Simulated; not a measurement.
The system is In2Te3.

```
Te In
1.0
    -2.23709    6.70678    3.22436
     2.23709   -6.70678    3.22436
     2.23709    6.70678   -3.22436
Te In
3 2
Cartesian
  0.0000 4.6619 0.1511
  0.0000 0.0000 6.2758
  0.0000 8.7517 0.1511
  2.2371 4.5431 -1.6763
  0.0000 2.1637 1.5480
```

The cell is a database's computed one.

Base run:

```yaml
Program: an electronic-structure code
Functional: LDA
Potentials_or_basis: all-electron LAPW, scalar-relativistic
Cutoff: 243 eV (chosen from the basis error)
Basis_error_allowed: 0.002 eV/atom
k_mesh: 7 × 7 × 7
Occupations: fermi-dirac, width 0.05 eV
Spin: no spin polarisation
```

Its results: pressure -3.0 GPa; largest force 0.221 eV/Å.

Problem. The run is repeated on the same cell with these changes: functional from LDA to PBEsol. What comes out?

Solution. Pressure -1.8 GPa; largest force 0.102 eV/Å.

PBEsol binds less tightly than LDA, so the same cell stands under more pressure.

Wall-clock times with 5 atoms in the input: PBEsol band structure, 2.4 min; LDA band structure, 2.6 min. They ran on 4 threads of Intel Xeon at 2.5 GHz (Skylake/Cascade Lake). This isn't a like-for-like benchmark. The hosts were shared with other jobs. The program was a development build.
